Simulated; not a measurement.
Pb: the effect of functional

Pb:

```
CELL_PARAMETERS angstrom
-2.00571 2.00571 2.00571
2.00571 -2.00571 2.00571
2.00571 2.00571 -2.00571
ATOMIC_POSITIONS crystal
Pb 0.00000 0.00000 0.00000
```

This isn't the form of Pb at room conditions, which is fcc.

The cell isn't the ideal one: volume scaled by 1.04.

Alike in all runs:

```yaml
Program: an electronic-structure code
Task: single point
Potentials_or_basis: all-electron LAPW, scalar-relativistic
Cutoff: 157 eV (chosen from the basis error)
Basis_error_allowed: 0.001 eV/atom
k_mesh: 9 × 9 × 9
Occupations: fermi-dirac, width 0.05 eV
Spin: no spin polarisation
```

Task: One run gave: pressure -3.2 GPa. Which functional did it use?
A. LDA
B. r2SCAN
C. PBEsol

Result: C.

| functional | pressure (GPa) |
| --- | --- |
| LDA | -4.6 |
| PBEsol | -3.2 |
| r2SCAN | -1.9 |

Wall times: PBEsol single point, 3 s; LDA single point, 3 s; r2SCAN single point, 4.5 s. They ran on one thread of Arm Neoverse V2. This isn't a like-for-like benchmark. The hosts were shared, so the times are rough. The program was a development build.
